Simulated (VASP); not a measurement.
# IrO2 (Pa-3) in VASP: a series of runs

The runs below take IrO2 through single point, with PBEsol.

All numbers are computed with VASP 6.6.1; they aren't measurements. Logs are shortened: lines on timing, memory, paths and dates and some standing lists are left out, and cuts for length are marked.

## (1) The structure

The structure is cubic, space group Pa-3 (No. 205). Conventional cell: a = 4.876 Å, b = 4.876 Å, c = 4.876 Å, α = 90.00°, β = 90.00°, γ = 90.00°. Around Ir (site symmetry -3) lie 6 O at 2.00 Å. O (site symmetry 3) has 3 Ir at 2.00 Å as nearest neighbours.

Measurements of this composition are mostly on another form, of space group No. 136.

## (2) Single point, PBEsol

Contents of INCAR:

```
  ALGO = Normal
  EDIFF = 1E-6
  ENCUT = 700
  GGA = PS
  ISIF = 2
  ISMEAR = 0
  LASPH = T
  LCHARG = F
  LREAL = F
  LWAVE = F
  NELM = 60
  PREC = Accurate
  SIGMA = 0.1
```

Contents of KPOINTS:

```
k-points
0
Gamma
  6 6 6
```

Contents of POSCAR:

```
IrO2
1.0
    4.8757200000      0.0000000000      0.0000000000
    0.0000000000      4.8757200000      0.0000000000
    0.0000000000      0.0000000000      4.8757200000
Ir O
4 8
Direct
    0.5000000000      0.5000000000      0.0000000000
    0.5000000000      1.0000000000      0.5000000000
    0.0000000000      0.5000000000      0.5000000000
    0.0000000000      1.0000000000      0.0000000000
    0.1504000000      0.8496000000      0.3496000000
    0.8496000000      0.3496000000      0.1504000000
    0.3496000000      0.1504000000      0.8496000000
    0.6504000000      0.6504000000      0.6504000000
    0.8496000000      0.1504000000      0.6504000000
    0.1504000000      0.6504000000      0.8496000000
    0.6504000000      0.8496000000      0.1504000000
    0.3496000000      0.3496000000      0.3496000000
```

Potentials or basis: VASP PAW PBE potentials, release 64 (Ir, O).

Launch:

```
$ cat potpaw_PBE.64/Ir/POTCAR potpaw_PBE.64/O/POTCAR > POTCAR
$ mpirun -np 1 vasp_std > vasp.out
```

OUTCAR:

```text
EDIFF = 1E-6
   ENCUT = 700
   GGA = PS
   ISIF = 2
   ISMEAR = 0
   LASPH = T
   LREAL = F
   NELM = 60
   PREC = Accurate

 ion  position               nearest neighbor table
   1  0.500  0.500  0.000-   6 2.00   7 2.00   8 2.00  10 2.00  11 2.00  12 2.00
   2  0.500  0.000  0.500-   5 2.00   7 2.00   8 2.00   9 2.00  11 2.00  12 2.00
   3  0.000  0.500  0.500-   5 2.00   6 2.00   8 2.00   9 2.00  10 2.00  12 2.00
   4  0.000  0.000  0.000-   5 2.00   6 2.00   7 2.00   9 2.00  10 2.00  11 2.00
   5  0.150  0.850  0.350-   2 2.00   3 2.00   4 2.00
   6  0.850  0.350  0.150-   1 2.00   3 2.00   4 2.00
   7  0.350  0.150  0.850-   1 2.00   2 2.00   4 2.00
   8  0.650  0.650  0.650-   1 2.00   2 2.00   3 2.00
   9  0.850  0.150  0.650-   2 2.00   3 2.00   4 2.00
  10  0.150  0.650  0.850-   1 2.00   3 2.00   4 2.00
  11  0.650  0.850  0.150-   1 2.00   2 2.00   4 2.00
  12  0.350  0.350  0.350-   1 2.00   2 2.00   3 2.00

  LATTYP: Found a simple cubic cell.
 ALAT       =     4.8757200000

  Lattice vectors:

 A1 = (   4.8757200000,   0.0000000000,   0.0000000000)
 A2 = (   0.0000000000,   4.8757200000,   0.0000000000)
 A3 = (   0.0000000000,   0.0000000000,   4.8757200000)

Analysis of symmetry for initial positions (statically):
=====================================================================
 Subroutine PRICEL returns:
 Original cell was already a primitive cell.

 Routine SETGRP: Setting up the symmetry group for a
 simple cubic supercell.

 Subroutine GETGRP returns: Found 24 space group operations
 (whereof  6 operations were pure point group operations)
 out of a pool of 48 trial point group operations.

The static configuration has the point symmetry S_6 .
 The point group associated with its full space group is T_h .

Analysis of symmetry for dynamics (positions and initial velocities):
=====================================================================
 Subroutine PRICEL returns:
 Original cell was already a primitive cell.

 Routine SETGRP: Setting up the symmetry group for a
 simple cubic supercell.

 Subroutine GETGRP returns: Found 24 space group operations
 (whereof  6 operations were pure point group operations)
 out of a pool of 48 trial point group operations.

The dynamic configuration has the point symmetry S_6 .
 The point group associated with its full space group is T_h .

 Subroutine INISYM returns: Found 24 space group operations
 (whereof  6 operations are pure point group operations),
 and found     1 'primitive' translations

----------------------------------------------------------------------------------------

                                     Primitive cell

  volume of cell :     115.9088

  direct lattice vectors                    reciprocal lattice vectors
     4.875720000  0.000000000  0.000000000     0.205097914  0.000000000  0.000000000
     0.000000000  4.875720000  0.000000000     0.000000000  0.205097914  0.000000000
     0.000000000  0.000000000  4.875720000     0.000000000  0.000000000  0.205097914

  length of vectors
     4.875720000  4.875720000  4.875720000     0.205097914  0.205097914  0.205097914

  position of ions in fractional coordinates (direct lattice)
     0.500000000  0.500000000  0.000000000
     0.500000000  0.000000000  0.500000000
     0.000000000  0.500000000  0.500000000
     0.000000000  0.000000000  0.000000000
     0.150400000  0.849600000  0.349600000
     0.849600000  0.349600000  0.150400000
     0.349600000  0.150400000  0.849600000
     0.650400000  0.650400000  0.650400000
     0.849600000  0.150400000  0.650400000
     0.150400000  0.650400000  0.849600000
     0.650400000  0.849600000  0.150400000
     0.349600000  0.349600000  0.349600000

  ion indices of the primitive-cell ions
   primitive index   ion index
                 1           1
                 2           2
                 3           3
                 4           4
                 5           5
                 6           6
                 7           7
                 8           8
                 9           9
                10          10
                11          11
                12          12

----------------------------------------------------------------------------------------

 KPOINTS: k-points

Automatic generation of k-mesh.
 Grid dimensions read from file:
 generate k-points for:    6    6    6

 Generating k-lattice:

  Cartesian coordinates                     Fractional coordinates (reciprocal lattice)
     0.034182986  0.000000000  0.000000000     0.166666667  0.000000000  0.000000000
     0.000000000  0.034182986  0.000000000     0.000000000  0.166666667  0.000000000
     0.000000000  0.000000000  0.034182986     0.000000000  0.000000000  0.166666667

  Length of vectors
     0.034182986  0.034182986  0.034182986

  Shift w.r.t. Gamma in fractional coordinates (k-lattice)
     0.000000000  0.000000000  0.000000000

 Subroutine IBZKPT returns following result:
 ===========================================

 Found     24 irreducible k-points:

 Following reciprocal coordinates:
            Coordinates               Weight
  0.000000  0.000000  0.000000      1.000000
  0.166667  0.000000  0.000000      6.000000
  0.333333  0.000000  0.000000      6.000000
  0.500000  0.000000  0.000000      3.000000
  0.166667  0.166667  0.000000     12.000000
  0.333333  0.166667  0.000000     12.000000
[... 16 lines left out ...]
  0.500000  0.500000  0.333333      6.000000
  0.500000  0.500000  0.500000      1.000000
   k-points           NKPTS =     24   k-points in BZ     NKDIM =     24   number of bands    NBANDS=     50
   number of dos      NEDOS =    301   number of ions     NIONS =     12
   total plane-waves  NPLWV =  74088
   dimension x,y,z NGX =    42 NGY =   42 NGZ =   42
   dimension x,y,z NGXF=    84 NGYF=   84 NGZF=   84
   ions per type =               4   8
   NGX,Y,Z   is equivalent  to a cutoff of  14.32, 14.32, 14.32 a.u.
   NGXF,Y,Z  is equivalent  to a cutoff of  28.64, 28.64, 28.64 a.u.
 SYSTEM =  unknown system
   PREC   = accura    normal or accurate (medium, high low for compatibility)
   ISTART =      0    job   : 0-new  1-cont  2-samecut
   ICHARG =      2    charge: 1-file 2-atom 10-const
   ISPIN  =      1    spin polarized calculation?
   LNONCOLLINEAR =      F non collinear calculations
   LSORBIT =      F    spin-orbit coupling
   LASPH  =      T    aspherical Exc in radial PAW
   ENCUT  =  700.0 eV  51.45 Ry    7.17 a.u.  10.52 10.52 10.52*2*pi/ulx,y,z
   NELM   =     60;   NELMIN=  2; NELMDL= -5     # of ELM steps
   EDIFF  = 0.1E-05   stopping-criterion for ELM
   LREAL  =      F    real-space projection
   EDIFFG = 0.1E-04   stopping-criterion for IOM
   NSW    =      0    number of steps for IOM
   IBRION =     -1    ionic relax: 0-MD 1-quasi-New 2-CG
   NFREE  =      0    steps in history (QN), initial steepest desc. (CG)
   ISIF   =      2    stress and relaxation
   ISYM   =      2    0-nonsym 1-usesym 2-fastsym
   POTIM  = 0.5000    time-step for ionic-motion
   TEBEG  =    0.0;   TEEND  =   0.0 temperature during run
   PSTRESS=    0.0 pullay stress
   NELECT =      84.0000    total number of electrons
   NUPDOWN=      -1.0000    fix difference up-down
   EMIN   =  10.00;   EMAX   =-10.00  energy-range for DOS
   EFERMI =   0.00;   METHOD = LEGACY
   ISMEAR =     0;   SIGMA  =   0.10  broadening in eV -4-tet -1-fermi 0-gaus
   EFERMI_NEDOS =   21; number of points for ismear=-14 and -15
   IALGO  =     38    algorithm
   IMIX   =      4    mixing-type and parameters
     AMIX     =   0.40;   BMIX     =  1.00
     AMIX_MAG =   1.60;   BMIX_MAG =  1.00
  volume/ion in A,a.u.               =       9.66        65.18
  Fermi-wavevector in a.u.,A,eV,Ry     =   1.470491  2.778826 29.420491  2.162345
  Thomas-Fermi vector in A             =   2.585742
   LORBIT       =      0    0 simple, 1 ext, 2 COOP (PROOUT), +10 PAW based schemes
   GGA     = PS    functional components
   LHFCALC =     F    Hartree Fock is set to
   AEXX    =    0.0000 exact exchange contribution
   IVDW    =     0    specifies the selected vdW correction
   LEPSILON=     F    determine dielectric tensor
   LRPA    =     F    only Hartree local field effects (RPA)
 non-spin polarized calculation
 Gauss-broadening in eV      SIGMA  =   0.10
  energy-cutoff  :      700.00
  volume of cell :      115.91
 maximum number of plane-waves:      4945
   NGX = 21   NGY = 21   NGZ = 21

 number of electron      83.9999990 magnetization

 Free energy of the ion-electron system (eV)
  ---------------------------------------------------
  ext. energy  EPLUGINS =         0.00000000
  ---------------------------------------------------
  free energy    TOTEN  =       -90.33816998 eV

  energy without entropy =      -90.28221211  energy(sigma->0) =      -90.31019105

 E-fermi :   7.2193     XC(G=0): -13.0578

 val. band max:        7.1983728473   @ k =   0.3333   0.1667   0.0000
 cond. band min:       7.2243065098   @ k =   0.5000   0.3333   0.0000
 fundamental gap:      0.0259336624
 Fermi energy:         7.2192904500

 k-point     1 :       0.0000    0.0000    0.0000
  band No.  band energies     occupation
      1     -14.2267      2.00000
      2     -12.7007      2.00000
      3     -12.7007      2.00000
      4     -12.7007      2.00000
      5     -11.9042      2.00000
      6     -11.9042      2.00000
[... 42 lines left out ...]
     49      11.6083      0.00000
     50      11.6994      0.00000

 k-point     2 :       0.1667    0.0000    0.0000
  band No.  band energies     occupation
      1     -14.1172      2.00000
      2     -12.7343      2.00000
      3     -12.6590      2.00000
      4     -12.6289      2.00000
      5     -12.0073      2.00000
      6     -11.9359      2.00000
[... 42 lines left out ...]
     49      11.5086      0.00000
     50      11.6993      0.00000

 k-point     3 :       0.3333    0.0000    0.0000
  band No.  band energies     occupation
      1     -13.8087      2.00000
      2     -12.9423      2.00000
      3     -12.5510      2.00000
      4     -12.4692      2.00000
      5     -12.1385      2.00000
      6     -12.0182      2.00000
[... 42 lines left out ...]
     49      11.0745      0.00000
     50      11.2113      0.00000

 k-point     4 :       0.5000    0.0000    0.0000
  band No.  band energies     occupation
      1     -13.3687      2.00000
      2     -13.3687      2.00000
      3     -12.4378      2.00000
      4     -12.4378      2.00000
      5     -12.1124      2.00000
      6     -12.1124      2.00000
[... 999 lines left out ...]
 k-point    23 :       0.5000    0.5000    0.3333
  band No.  band energies     occupation
      1     -12.7697      2.00000
      2     -12.7697      2.00000
      3     -12.7697      2.00000
      4     -12.7697      2.00000
      5     -12.1054      2.00000
      6     -12.1054      2.00000
[... 42 lines left out ...]
     49      11.5056      0.00000
     50      11.5056      0.00000

 k-point    24 :       0.5000    0.5000    0.5000
  band No.  band energies     occupation
      1     -12.7644      2.00000
      2     -12.7644      2.00000
      3     -12.7644      2.00000
      4     -12.7644      2.00000
      5     -12.1041      2.00000
      6     -12.1041      2.00000
[... 42 lines left out ...]
     49      11.7150      0.00000
     50      11.7150      0.00000

------------------------ aborting loop because EDIFF is reached ----------------------------------------

  FORCE on cell =-STRESS in cart. coord.  units (eV):
  Direction    XX          YY          ZZ          XY          YZ          ZX
  --------------------------------------------------------------------------------------
  -------------------------------------------------------------------------------------
  Total       -0.0561984     -0.0561984     -0.0561984      0.0000000      0.0000000      0.0000000
  in kB       -0.7768165     -0.7768165     -0.7768165      0.0000000      0.0000000      0.0000000
  external PRESSURE =      -0.7768165 kB  Pullay stress =       0.0000000 kB

 VOLUME and BASIS-vectors are now :
 -----------------------------------------------------------------------------
  energy-cutoff  :      700.00
  volume of cell :      115.91
      direct lattice vectors                 reciprocal lattice vectors
     4.875720000  0.000000000  0.000000000     0.205097914  0.000000000  0.000000000
     0.000000000  4.875720000  0.000000000     0.000000000  0.205097914  0.000000000
     0.000000000  0.000000000  4.875720000     0.000000000  0.000000000  0.205097914

 POSITION                                       TOTAL-FORCE (eV/Angst)
 -----------------------------------------------------------------------------------
      2.43786      2.43786      0.00000         0.000000      0.000000      0.000000
      2.43786      0.00000      2.43786         0.000000      0.000000      0.000000
      0.00000      2.43786      2.43786         0.000000      0.000000      0.000000
      0.00000      0.00000      0.00000         0.000000      0.000000      0.000000
      0.73331      4.14241      1.70455         0.002648     -0.002648     -0.002648
      4.14241      1.70455      0.73331        -0.002648     -0.002648      0.002648
      1.70455      0.73331      4.14241        -0.002648      0.002648     -0.002648
      3.17117      3.17117      3.17117         0.002648      0.002648      0.002648
      4.14241      0.73331      3.17117        -0.002648      0.002648      0.002648
      0.73331      3.17117      4.14241         0.002648      0.002648     -0.002648
      3.17117      4.14241      0.73331         0.002648     -0.002648      0.002648
      1.70455      1.70455      1.70455        -0.002648     -0.002648     -0.002648
 -----------------------------------------------------------------------------------
    total drift:                               -0.000000      0.000000     -0.000000

  FREE ENERGIE OF THE ION-ELECTRON SYSTEM (eV)
  ---------------------------------------------------
  free  energy   TOTEN  =       -90.3381699832 eV

  energy  without entropy=      -90.2822121140  energy(sigma->0) =      -90.31019105
```

Wall time 99 s (1 thread of Intel Xeon 6975P-C (Granite Rapids), shared host); peak memory 0.34 GiB.

What came out:

```
Free energy            : -90.3382 eV
Pressure               : -0.1 GPa
Largest force          : 0.005 eV/Å
Band gap on the k mesh : none (metal or under the smearing width)
```

Forces in eV/Å, atoms in the order of the input:
```
Ir   0.000  0.000  0.000
Ir   0.000  0.000  0.000
Ir   0.000  0.000  0.000
Ir   0.000  0.000  0.000
O    0.003 -0.003 -0.003
O   -0.003 -0.003  0.003
O   -0.003  0.003 -0.003
O    0.003  0.003  0.003
O   -0.003  0.003  0.003
O    0.003  0.003 -0.003
O    0.003 -0.003  0.003
O   -0.003 -0.003 -0.003
```

Caveat: the PAW data sets were made with another functional, which shifts forces and pressure a little. Spin-orbit coupling is left out, which matters for the levels of Ir.

## (3) Single point, PBEsol

INCAR: that of step 2 with these lines changed.

```diff
@@ -2,3 +2,3 @@
   EDIFF = 1E-6
-  ENCUT = 700
+  ENCUT = 520
   GGA = PS
```

Contents of KPOINTS:

```
k-points
0
Gamma
  10 10 10
```

POSCAR is that of step 2.

Potentials or basis: VASP PAW PBE potentials, release 64 (Ir, O).

Launch:

```
$ cat potpaw_PBE.64/Ir/POTCAR potpaw_PBE.64/O/POTCAR > POTCAR
$ mpirun -np 1 vasp_std > vasp.out
```

Wall time 3 min (1 thread of Intel Xeon 6975P-C (Granite Rapids), shared host); peak memory 0.42 GiB.

It converged, with:

* Free energy: -90.3032 eV
* Pressure: 0.2 GPa
* Band gap on the k mesh: none (metal or under the smearing width)

Levels at points of the mesh, in eV from the Fermi level:
```csv
k point,band 39,band 40,band 41,band 42,band 43,band 44,band 45,band 46
"(0.00, 0.00, 0.00)",-1.96,-1.96,-1.29,0.14,0.14,0.14,1.18,1.18
"(0.50, 0.00, 0.00)",-0.97,-0.97,-0.35,-0.35,-0.25,-0.25,2.39,2.39
"(0.50, 0.50, 0.00)",-1.17,-1.17,-0.05,-0.05,-0.05,-0.05,2.62,2.62
"(0.50, 0.50, 0.50)",-1.96,-1.96,0.65,0.65,0.65,0.65,1.68,1.68
```

Caveat: the PAW data sets were made with another functional, which shifts forces and pressure a little. The run has no spin-orbit coupling, so splittings on Ir are missing.

(Continued in part 2 of 2.)
